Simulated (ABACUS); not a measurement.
BiSe, 2 atoms in the cell. The typed cell holds 2 atoms: a = 4.236 Å, b = 4.236 Å, c = 4.236 Å, α = 60.00°, β = 60.00°, γ = 60.00°.  The cell isn't the ideal one: atoms moved at random, drawn with an rms of 0.05 Å.

| Item | Value |
| --- | --- |
| Program | ABACUS 3.10.1 |
| Task | single point |
| Functional | PBE |
| Potentials or basis | PseudoDojo NC SR 0.4.1 PBE standard |
| Cutoff | 1361 eV |
| Density cutoff | 5442 eV |
| Basis | DZP LCAO (the cutoffs set its grid) |
| k mesh | 8 × 8 × 8 |
| Occupations | fermi-dirac, width 0.05 eV |
| Spin | no spin polarisation |
| Orbital files | Bi Bi_confined-atom_8au_2s2p2d.orb, Se Se_confined-atom_7au_2s2p2d.orb |
| Radial cutoff of the potentials (pseudo_rcut) | 10 bohr |
| SCF threshold on the density | 1e-07 |
| Max SCF steps | 100 |
| Eigensolver | genelpa |
| Mixing | broyden |
| Mixing share | 0.7 |
| Symmetry key | 1 |
| Bands | 20 |

Potentials or basis: PseudoDojo NC SR 0.4.1 PBE standard, DZP LCAO (the cutoffs set its grid).

Command:

```console
$ OMP_NUM_THREADS=1 mpirun -np 4 abacus > log
```

Hardware: 4 MPI ranks on AMD EPYC 7B13 (Zen 3) (shared host).

Question: Estimate the wall time of this run.

Answer: Wall time 9.8 s on 4 MPI ranks on AMD EPYC 7B13 (Zen 3), on a shared host, peak memory 0.56 GiB a rank. Counts: scf iterations 9, k points 260, bands 20, basis 36, ranks 4.
